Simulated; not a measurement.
## TiPd: levels with and without spin–orbit coupling

```
Ti Pd
1.0
     3.17580    0.00000    0.00000
     0.00000    3.17580    0.00000
     0.00000    0.00000    3.17580
Ti Pd
1 1
Direct
  0.50000 0.50000 0.50000
  0.00000 0.00000 0.00000
```

Atom numbers follow the list: Ti1, Pd2.

Structure from Materials Project entry mp-11546 (possibly hypothetical), not relaxed further.

Spin polarisation is left out, and whether a magnetic state lies lower isn't shown here.

All numbers are computed: DFT, LDA, all-electron LAPW, scalar-relativistic; DFT, LDA, all-electron LAPW, Dirac equation with spin-orbit coupling.

Numerical set-up: a Γ-centred 13×13×13 k mesh, Fermi–Dirac smearing of 0.05 eV, basis error target 0.5 meV/atom, no spin polarisation.

Levels between -8 and 0 eV, each run counted from its own valence-band top where it has a gap, else its Fermi level. Scalar levels are listed once for both spins; with the coupling every spinor state is counted. Levels near the edges of the range can cross them.

At Γ (0.000, 0.000, 0.000) the scalar-relativistic levels are -7.30, -5.10 (×2), -3.00 (×3). What are they with spin–orbit coupling?

-7.31 (×2), -5.12 (×4), -3.09 (×4), -2.83 (×2).

At X (0.000, 0.500, 0.000) the scalar-relativistic levels are -4.82, -4.21, -3.45, -3.29 (×2), -2.60, -0.87, -0.54. What are they with spin–orbit coupling?

-4.84 (×2), -4.25 (×2), -3.46 (×2), -3.40 (×2), -3.21 (×2), -2.57 (×2), -0.87 (×2), -0.54 (×2).

At M (0.500, 0.500, 0.000) the scalar-relativistic levels are -5.28, -5.00, -3.93 (×2), -1.90, -0.73. What are they with spin–orbit coupling?

-5.30 (×2), -5.02 (×2), -4.00 (×2), -3.87 (×2), -1.90 (×2), -0.73 (×2).

Time and hardware: of two timed runs behind this (inputs of 2 atoms), the shorter took 37 s of wall time and the longer 5.4 min, on one thread of Arm Neoverse V1 (where recorded). Some hosts were shared with other jobs. The program was a development build.
